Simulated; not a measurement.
# NbP as a strained film

These are results of DFT PBE, scalar-relativistic, plane waves, PAW, not measurements. Settings: 420 eV cutoff, 10×10×4 k-mesh, Gaussian smearing of 0.10 eV, no spin polarisation.

Starting point, cell and atoms relaxed:

```
Nb P
1.0
     3.34705    0.00000    0.00000
     0.00000    3.34705    0.00000
     0.00000    0.00000   11.42796
Nb P
4 4
Cartesian
  1.6735 1.6735 0.0004
  0.0000 1.6735 8.5714
  0.0000 0.0000 5.7144
  1.6735 0.0000 2.8574
  0.0000 0.0000 0.9439
  1.6735 0.0000 9.5149
  1.6735 1.6735 6.6579
  0.0000 1.6735 3.8009
```

The a-b plane is strained alike in both directions, as on a substrate, while c and the atoms relax within the symmetry that the strain leaves. Stress is positive in compression; energies are free energies at the smearing used, per atom. In a metal the modulus and the response of c depend on the k mesh and the smearing, and in simple metals such as Al they can be off by tens of per cent.

```csv
strain (%),c (Å),σ in plane (GPa),ΔE (meV/atom)
-3.0,11.7846,11.32,33.16
-2.0,11.6573,7.49,14.38
-1.0,11.5454,3.57,3.33
+0.0,11.4280,-0.05,0.00
+1.0,11.3288,-3.59,3.77
+2.0,11.2298,-6.93,14.30
+3.0,11.1437,-10.21,31.49
```

Question: Get the biaxial modulus twice, from the stresses and from the energies of the innermost pair.

Answer: From stress: M = −Δσ/Δε = (3.57 − (-3.59)) / 0.020 = 358 GPa. Two in-plane directions each store σε/2, so the energy density is Mε²: M = (mean ΔE)/(V ε²) = 3.55 meV / (16.003 Å³ × 0.010²) × 0.16022 GPa Å³/meV = 356 GPa. The two agree.

Question: How well does Mε², with M from the stresses, predict the outermost points?

Answer: 32.2 meV predicted against 33.2 computed at -3.0 %; 32.2 meV predicted against 31.5 computed at +3.0 %. The departures hold terms beyond second order and the noise of the energies.

Question: How does c respond, and up to what thickness can a film with 1 % or 2 % misfit stay coherent on a thick substrate?

Answer: c answers with ε_c = −0.95 ε. In an isotropic solid that ratio is 2ν/(1 − ν), so ν = r/(2 + r) = 0.32. A film of thickness h stores Mε²h per area, 35.8 mJ/m² per nm at 1 %. The Matthews–Blakeslee balance for pure edge misfit dislocations, h = b/(8πf(1 + ν)) × (ln(h/b) + 1), with b taken as the in-plane vector a = 3.35 Å, solved by iteration, gives 3.3 nm at f = 1 % and 1.1 nm at 2 %. This is an isotropic estimate in which the moduli cancel; the real Burgers vector, glide system, anisotropy and slow kinetics can shift it by a factor of a few, mostly upward.

Wall times with 8 atoms in the input, where recorded: PBE single point, 23 s on one thread of AMD EPYC 7R43 (Zen 3); PBE cell relaxation (6 runs), 2 to 3 min each on one thread of AMD EPYC 7B13 (Zen 3). Launch command: `dft run input.yaml --threads 1 --pin off --max-ram 2560MiB --backend cpu --events-out ev --progress --plain --runs-dir out`. Each time covers all that its run computed. The hosts were shared, so the times are rough. The program was a development build.
